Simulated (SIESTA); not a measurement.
Crystal: CuO (Tenorite).

```xyz
4
Lattice="2.3418 -1.7113 0.0000 2.3418 1.7113 0.0000 -0.8500 0.0000 5.0579" Properties=species:S:1:pos:R:3 pbc="T T T"
Cu    0.7459   -0.8557    2.5289
Cu    1.1709    0.8557    0.0000
O     1.7043    0.2793    3.7934
O     2.1293   -0.2793    1.2645
```

Base run:

```yaml
Program: SIESTA 5.4.2
Functional: PBE
Potentials_or_basis: PseudoDojo 0.4 standard (PBE files)
Basis: SZ (energy shift 0.01 Ry)
Grid_cutoff: 800 Ry
Energy_shift: 0.01 Ry
k_mesh: 10 × 10 × 5
Occupations: fermi-dirac, width 0.05 eV
Spin: no spin polarisation
```

Its results: band gap on the k mesh none (metal or under the smearing width); pressure 0.5 GPa; largest force 0.163 eV/Å.

The run is repeated on the same cell with these changes: basis from SZ (energy shift 0.01 Ry) to DZ (energy shift 0.01 Ry). What comes out?

Band gap on the k mesh none (metal or under the smearing width); pressure -7.0 GPa; largest force 0.214 eV/Å.

Caveats: the basis has no polarisation orbitals; the basis of atomic orbitals isn't converged, which shifts pressures, moduli and gaps; the run has no spin polarisation; semilocal functionals often make such compounds metallic where correlation or magnetic order opens a gap, which also shifts bond lengths; short orbitals over semicore shells can move pressures by several GPa (some runs); semicore shells carry a single zeta, which can move pressures by several GPa and volumes by a few percent (some runs).

Not every run made on this cell is shown here.

Run times: of two timed runs behind this (PBE band structure; inputs of 4 atoms), the shorter took 7.2 s of wall time and the longer 17 s, on one thread of Arm Neoverse V1 or Arm Neoverse V2. The hosts were shared with other jobs, which can slow a run.
